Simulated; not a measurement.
BeSe: equation of state with LDA

Crystal: BeSe.

```
Se Be
1.0
     0.00000    2.53500    2.53500
     2.53500    0.00000    2.53500
     2.53500    2.53500    0.00000
Se Be
1 1
Direct
  0.75000 0.75000 0.75000
  0.00000 0.00000 0.00000
```

- Program: an electronic-structure code
- Task: equation of state
- Functional: LDA
- Potentials or basis: built-in PAW
- Cutoff: 420 eV
- Density cutoff: 1680 eV
- k mesh: 9 × 9 × 9
- Occupations: fermi-dirac, width 0.05 eV
- Spin: no spin polarisation

* Equilibrium volume: 16.40 Å³/atom
* Bulk modulus: 84 GPa
* Pressure derivative of the bulk modulus: 3.9

Energy against volume, from the lowest point:
```csv
volume (Å³/atom),energy (meV/atom)
15.313,20.96
15.639,9.84
15.965,2.98
16.290,0.00
16.616,0.52
16.942,4.22
17.268,10.82
```

All runs of the series together: 6.8 s on 2 threads of Arm Neoverse V1, with other jobs on the host.
